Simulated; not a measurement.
Convergence of LaP

```yaml
crystal:
  lattice:
    - [0.00000, 3.03325, 3.03325]
    - [3.03325, 0.00000, 3.03325]
    - [3.03325, 3.03325, 0.00000]
  atoms:
    - { symbol: La, position: [0.00000, 0.00000, 0.00000] }
    - { symbol: P, position: [0.50000, 0.50000, 0.50000] }
```

Atoms are numbered in the order listed.

The cell is the one relaxed in the Materials Project (mp-2384), not relaxed further here; entries there can be hypothetical.

No spin–orbit coupling, which matters for the heavy atoms here.

Computed with DFT, r2SCAN, all-electron LAPW, scalar-relativistic.

Numerical set-up: a Γ-centred 12×12×12 k mesh, Fermi–Dirac smearing of 0.05 eV, basis error target 1 meV/atom, no spin polarisation. One setting is then changed at a time.

| k mesh | free energy less the base's (meV/atom) | P (GPa) | cutoff chosen (eV) |
| --- | --- | --- | --- |
| 12×12×12 (base) | 0.0 | 0.19 | 150 |
| 4×4×4 | 22.5 | ? | 150 |
| 6×6×6 | ? | 0.28 | 150 |
| 9×9×9 | 0.4 | 0.21 | 150 |
| 17×17×17 | -0.1 | 0.19 | 150 |

(1) Give the missing entry: row "4×4×4", column "P (GPa)".

(2) Give the missing entry: row "6×6×6", column "free energy less the base's (meV/atom)".

Results:

(1) 0.51.

(2) 3.5.

Run times: 5 timed runs behind this (inputs of 2 atoms) needed 3.9 to 30 s of wall time each (median 8.4 s), on one thread of Arm Neoverse V1 (where recorded). Launch command of the longest: `dft run input.yaml --threads 1 --pin off --max-ram 2048MiB --backend cpu --events-out ev --progress --plain --runs-dir out`. Some hosts were shared with other jobs. The program was a development build.
